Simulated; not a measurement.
YZn:

```
CELL_PARAMETERS angstrom
3.56000 0.00000 0.00000
0.00000 3.56000 0.00000
0.00000 0.00000 3.56000
ATOMIC_POSITIONS crystal
Y 0.00000 0.00000 0.00000
Zn 0.50000 0.50000 0.50000
```

| Item | Value |
| --- | --- |
| Program | unnamed code |
| Task | single point |
| Functional | PBE |
| Potentials or basis | built-in PAW |
| Cutoff | 420 eV (not typed: the program's choice for these potentials) |
| k mesh | 8 × 8 × 8 |
| Occupations | fermi-dirac, width 0.05 eV |
| Spin | no spin polarisation |

On this cell: pressure 1.1 GPa; largest force zero by symmetry; band gap on the k mesh none (metal or under the smearing width).

The same run follows on a disturbed copy (atoms moved at random, drawn with an rms of 0.05 Å):

```
Y Zn
1.0
     3.56000    0.00000    0.00000
     0.00000    3.56000    0.00000
     0.00000    0.00000    3.56000
Y Zn
1 1
Direct
  0.00131 0.99038 0.99347
  0.48564 0.49526 0.49622
```

Task: What does the disturbed cell give?

Result: The energy (extrapolated to zero smearing) moves by +2.5 meV/atom; pressure 1.1 GPa; largest force 0.169 eV/Å; band gap on the k mesh none (metal or under the smearing width).

Forces on the atoms (eV/Å):
```
Y   -0.159  0.050  0.028
Zn   0.159 -0.050 -0.028
```

Of two timed runs behind this (PBE single point; inputs of 2 atoms), the shorter took 0.74 s of wall time and the longer 9.6 s, on 2 threads of Arm Neoverse V1. Launch command: `dft run input.yaml --threads 2 --pin off --max-ram 5120MiB --backend cpu --events-out ev --progress --plain --runs-dir out`. The hosts were shared, and the program was a development build.
